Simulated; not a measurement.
Input and command of a calculation (plane waves; scalar-relativistic PAW potentials unless the input names others):

```yaml
crystal:
  lattice:
    - [0.0, 5.3576092954, 5.3576092954]
    - [5.3576092954, 0.0, 5.3576092954]
    - [5.3576092954, 5.3576092954, 0.0]
  atoms:
    - { symbol: Rb, position: [0.7503489377, 0.7503489377, 0.7496510623] }
    - { symbol: Rb, position: [0.2503489377, 0.2503489377, 0.2496510623] }
    - { symbol: Te, position: [0.0117712937, 0.0117712937, -0.0117712937] }
    - { symbol: Br, position: [0.7348394623, 0.2390565063, 0.7609434937] }
    - { symbol: Br, position: [0.2684404333, 0.2684404333, 0.7315595667] }
    - { symbol: Br, position: [0.7642233893, 0.7642233893, 0.2357766107] }
    - { symbol: Br, position: [0.2390565063, 0.7348394623, 0.2651605377] }
    - { symbol: Br, position: [0.2390565063, 0.7348394623, 0.7609434937] }
    - { symbol: Br, position: [0.7348394623, 0.2390565063, 0.2651605377] }
basis:
  ecutwfc: 30
kpoints:
  mp_grid: { grid: [6, 6, 6] }
hamiltonian:
  xc: pbesol
scf:
  occupations: { method: gaussian, width: 0.05 }
  max_iter: 75
output:
  forces: true
  eigenvalues: true
  stress: true
```

```bash
dft run input.yaml --threads 2 --pin off --max-ram 5120MiB --backend cpu --events-out ev --progress --plain --runs-dir out
```

Abridged log:
```
Basis set: ecut = 30 eV, 113 PW (Γ), exchange–correlation on 30×30×30 points (8 copies of the dense FFT grid, shifted against one another)
Bands: 47, of which v1, the nominal top of the filled ones, is band 38 counted from 1 (37 counted from 0)
Symmetry: 8 space group operations
k-points: 30 of 216 (time reversal used)
SCF iter   1: F=—  HF=-28980.527449 eV  |F-HF|=—  |Δ(HF+E_count)|=         —  Δρ=4.96e-1  dr2=1.03e3  ethr=1.77e-3  ⟨swp⟩=1.0  Hψ=3476  notcnv=0
SCF iter   2: F=—  HF=-28346.222712 eV  |F-HF|=—  |Δ(HF+E_count)|=    6.34e2  Δρ=1.01e-1  dr2=1.22e2  ethr=1.77e-3  ⟨swp⟩=4.3  Hψ=6548  notcnv=0  defer=70
SCF iter   3: F=—  HF=-28289.138587 eV  |F-HF|=—  |Δ(HF+E_count)|=    5.71e1  Δρ=3.89e-2  dr2=2.37e1  ethr=1.77e-3  ⟨swp⟩=3.9  Hψ=3567  notcnv=0  defer=74
SCF iter   4: F=—  HF=-28276.274290 eV  |F-HF|=—  |Δ(HF+E_count)|=    1.29e1  Δρ=1.40e-2  dr2=3.54e0  ethr=1.77e-3  ⟨swp⟩=3.7  Hψ=2933  notcnv=0  defer=115
SCF iter   5: F=—  HF=-28274.553881 eV  |F-HF|=—  |Δ(HF+E_count)|=    1.72e0  Δρ=4.33e-3  dr2=2.19e-1  ethr=1.77e-3  ⟨swp⟩=2.9  Hψ=2606  notcnv=0  defer=118
SCF iter   6: F=—  HF=-28274.428255 eV  |F-HF|=—  |Δ(HF+E_count)|=   1.26e-1  Δρ=5.28e-4  dr2=2.84e-3  ethr=2.88e-4  ⟨swp⟩=3.6  Hψ=2459  notcnv=0  defer=120
SCF iter   7: F=—  HF=-28274.426884 eV  |F-HF|=—  |Δ(HF+E_count)|=   1.37e-3  Δρ=1.09e-4  dr2=1.84e-4  ethr=3.74e-6  ⟨swp⟩=2.0  Hψ=2091  notcnv=0  defer=118
SCF iter   8: F=—  HF=-28274.426810 eV  |F-HF|=—  |Δ(HF+E_count)|=   7.46e-5  Δρ=4.15e-5  dr2=3.18e-5  ethr=2.42e-7  ⟨swp⟩=2.1  Hψ=1888  notcnv=0  defer=118
   ...
SCF iter  15: F=—  HF=-28275.233149 eV  |F-HF|=—  |Δ(HF+E_count)|=   8.48e-4  Δρ=8.86e-4  dr2=8.45e-3  ethr=4.19e-8  ⟨swp⟩=2.5  Hψ=2249  notcnv=0  defer=118
SCF iter  16: F=—  HF=-28275.231192 eV  |F-HF|=—  |Δ(HF+E_count)|=   1.96e-3  Δρ=5.80e-4  dr2=3.49e-3  ethr=4.19e-8  ⟨swp⟩=3.0  Hψ=2692  notcnv=0  defer=118
SCF iter  17: F=—  HF=-28275.230382 eV  |F-HF|=—  |Δ(HF+E_count)|=   8.10e-4  Δρ=3.67e-4  dr2=1.10e-3  ethr=4.19e-8  ⟨swp⟩=3.0  Hψ=2646  notcnv=0  defer=118
SCF iter  18: F=—  HF=-28275.229986 eV  |F-HF|=—  |Δ(HF+E_count)|=   3.97e-4  Δρ=7.38e-5  dr2=4.46e-5  ethr=4.19e-8  ⟨swp⟩=3.0  Hψ=2579  notcnv=0  defer=118
SCF iter  19: F=—  HF=-28275.229975 eV  |F-HF|=—  |Δ(HF+E_count)|=   1.06e-5  Δρ=3.76e-5  dr2=1.46e-5  ethr=4.19e-8  ⟨swp⟩=2.2  Hψ=1724  notcnv=0  defer=118
SCF iter  20: F=—  HF=-28275.229971 eV  |F-HF|=—  |Δ(HF+E_count)|=   4.42e-6  Δρ=9.41e-6  dr2=1.16e-6  ethr=1.92e-8  ⟨swp⟩=2.0  Hψ=1762  notcnv=0  defer=118
SCF iter  21: F=—  HF=-28275.229970 eV  |F-HF|=—  |Δ(HF+E_count)|=   4.69e-7  Δρ=3.00e-6  dr2=1.24e-7  ethr=1.53e-9  ⟨swp⟩=2.0  Hψ=1784  notcnv=0  defer=118
SCF iter  22: F=-28275.229970 eV  HF=-28275.229970 eV  |F-HF|=2.21e-9  |Δ(HF+E_count)|=   5.25e-8  Δρ=4.82e-7  dr2=2.98e-9  ethr=1.32e-10  ⟨swp⟩=13.8  Hψ=5818  notcnv=0
SCF 1 converged in 22 iterations: F = -28275.229970 eV  dr2 = 2.98e-9
SCF converged after 22 iterations
Free energy (F): -28275.229970 eV
Harris-Foulkes:  -28275.229970 eV  (|F-HF|=2.21e-9)
Internal energy: -28275.220698 eV  (E = F + TS)
E sigma→0 (E₀):  -28275.225334 eV
Entropy (-TS):   -0.009272 eV (-1.030 meV/atom)
Fermi energy:    8.985697 eV
--- Forces (eV/Å), atoms counted from 1 ---
  atom   1  Rb     0.00000000     0.00000000     1.22567488
  atom   2  Rb     0.00000000     0.00000000     1.22567488
  atom   3  Te     0.00000000     0.00000000    10.56030632
  atom   4  Br     0.00000000   -10.76003724    -1.07869242
  atom   5  Br     0.00000000     0.00000000     9.11525082
  atom   6  Br     0.00000000     0.00000000   -16.56074038
  atom   7  Br     0.00000000    10.76003724    -1.07869242
  atom   8  Br   -10.76003724     0.00000000    -1.07869242
  atom   9  Br    10.76003724     0.00000000    -1.07869242
--- Stress (GPa, compression-positive) ---
     -366.235951       0.000000       0.000000
        0.000000    -366.235951       0.000000
        0.000000       0.000000    -362.709982
  P = ⅓ Tr σ = -365.0606 GPa (-3650.606 kbar)
```

**Question.** What should be changed?

**Answer.** The fault is a cutoff far too low (basis.ecutwfc: 420 → 30, the first being the value of the sound run). Setting it back cures it. The log, from which this was withheld above, says: «Warning: basis.ecutwfc = 30 eV is below the records' recommended 420 eV, and the density's cutoff is lower with it unless basis.ecutrho_ratio is high enough to keep the records' density cutoff: compare with a run at a higher cutoff» The run converged all the same, with an energy at zero smearing 165.4 eV/atom above the reference's, pressure -365.06 GPa, largest force 16.561 eV/Å, no gap on the mesh, so convergence alone doesn't show that an input is right. A reference run from the same start on usual settings converged with pressure 0.04 GPa, largest force 0.402 eV/Å, gap on the mesh 1.82 eV.

Time: 2.8 s on 2 threads of Arm Neoverse V1 (shared host), peak memory 0.28 GiB.